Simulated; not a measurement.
**Which start gave this state of FeCl2?**

We look at FeCl2: a measured crystal structure (space group P-3m1, primitive cell doubled), with 6 atoms per cell. Source: COD entry 9016549; it may be a high-temperature, high-pressure or metastable form.

```xyz
6
Lattice="-3.5850 0.0000 0.0000 1.7925 -3.1047 -5.7350 1.7925 -3.1047 5.7350" Properties=species:S:1:pos:R:3 pbc="T T T"
Fe    0.0000    0.0000    0.0000
Fe    1.7925   -3.1047    0.0000
Cl    0.0000   -4.1396    1.3724
Cl   -1.7925   -1.0349    1.3724
Cl    1.7925   -5.1745   -1.3724
Cl    0.0000   -2.0698   -1.3724
```

Numbers behind element symbols give the atom's place in this list.

Method: DFT, PBE+U, PAW, plane waves, scalar-relativistic.

```yaml
hubbard_term_dudarev_form: U − J = 5.3 eV on Fe d, on Löwdin-orthonormalised all-electron atomic orbitals
plane_wave_cutoff: 420 eV
k_point_mesh: 7×4×4 (Γ-centred)
occupations: Fermi–Dirac smearing, 0.05 eV
valence_electrons: 60
```

The total moment includes the space between the atomic spheres.

A static U favours moments and orbital order; the result depends on U and need not be the measured state.

The mesh has less symmetry than the lattice, which lowers the symmetry of the run.

“Plain SCF” means no search for lower states. The default search lets the program follow hints of a lower state (another filling of open shells, a soft direction), where it sees any. With a search on, the program may also reshape the start on open shells. Ends within 0.2 meV/atom and 0.1 μB count as one state.

One run gave this history:

| iteration | Harris–Foulkes energy + 13306 (eV) | largest residual (eV) | M (μB) | absolute moment (μB) |
| --- | --- | --- | --- | --- |
| 1 | 0.5037 | 3.32e+02 | 0.17 | 0.18 |
| 2 | 30.6617 | 2.07e+01 | 0.19 | 0.40 |
| 3 | 32.3289 | 4.06e+00 | 0.00 | 0.28 |
| 4 | 30.9722 | 2.06e+00 | 0.00 | 0.32 |
| 5 | 30.2424 | 8.54e-01 | 0.00 | 0.18 |
| 6 | 29.5334 | 6.97e-01 | 0.00 | 0.14 |
| 8 | 29.1040 | 2.58e-02 | 0.00 | 0.12 |
| 9 | 29.0192 | 5.21e-03 | 0.00 | 0.09 |
| 11 | 28.9072 | 3.83e-03 | 0.00 | 0.03 |
| 13 | 28.9077 | 1.91e-05 | 0.00 | 0.02 |
| 15 | 28.9077 | 3.27e-06 | 0.00 | 0.02 |
| 16 | 28.9077 | 3.52e-06 | 0.00 | 0.02 |
| 18 | 28.9077 | 7.59e-08 | 0.00 | 0.00 |
| 20 | 28.9077 | 2.78e-08 | 0.00 | 0.00 |
| 21 | 28.9077 | 5.02e-09 | 0.00 | 0.00 |
| 23 | 28.9077 | 1.71e-10 | 0.00 | 0.00 |

It ended non-magnetic, a gap of 3.75 eV on the k-mesh.

Question: These set-ups ended in different states. Which one gave the run above?
A. a moment on one site alone, plain SCF [Fe1 4.00 μB]
B. opposed moments +-, plain SCF [Fe1 4.00, Fe2 -4.00 μB]
C. parallel moments, default search for lower states [Fe1 4.00, Fe2 4.00 μB]
D. parallel moments scaled by 0.1, plain SCF [Fe1 0.40, Fe2 0.40 μB]

Answer: D. The others ended as follows, with energies against this run: “a moment on one site alone, plain SCF” magnetic with very unequal moments on like atoms, -447 meV/atom; “opposed moments +-, plain SCF” antiferromagnetic, -676 meV/atom; “parallel moments, default search for lower states” ferromagnetic, -678 meV/atom.

Time and hardware: 4 timed runs behind this (inputs of 6 atoms) took 22 s to 2.2 min of wall time each, on 2 threads (processor not recorded). The program was a development build.
